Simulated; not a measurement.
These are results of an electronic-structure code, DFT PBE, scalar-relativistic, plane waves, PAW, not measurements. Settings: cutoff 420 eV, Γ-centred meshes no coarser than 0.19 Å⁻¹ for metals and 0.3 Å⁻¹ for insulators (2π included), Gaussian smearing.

All energies are static (0 K, no zero-point motion). Only the structures computed here compete, so a lower one can exist. For metals, differences of a few meV/atom aren't resolved. No dispersion correction is applied, so the spacing between layers, chains or molecules is poorly fixed, and with it the volume and density (PbO P4/nmm). Spin–orbit coupling is left out. No run is spin-polarised.

9 distinct structures were compared, and only named types are asked about.

Problem. Which is lower for PbO, the rock salt or the caesium chloride structure, and by how much?

Solution. The rock salt structure, by 317 meV/atom. It takes 18.2 Å³/atom against 16.6.

Problem. Which is lower for PbO, the zinc blende or the litharge structure, and by how much?

Solution. The litharge structure, by 206 meV/atom. It takes 22.9 Å³/atom against 22.7.

Problem. Which is lower for PbO, the caesium chloride or the litharge structure, and by how much?

Solution. The litharge structure, by 508 meV/atom. It takes 22.9 Å³/atom against 16.6.

Wall-clock times, where recorded: PBE cell relaxation (11 runs, 2 to 8 atoms), 11 s to 16 min each on 1 to 2 threads; PBE relaxation (2 atoms), 87 s on one thread. They ran on various Arm Neoverse and Intel Xeon processors (where recorded). Each time covers all that its run computed. Some hosts were shared, so the times are rough. The program was a development build.
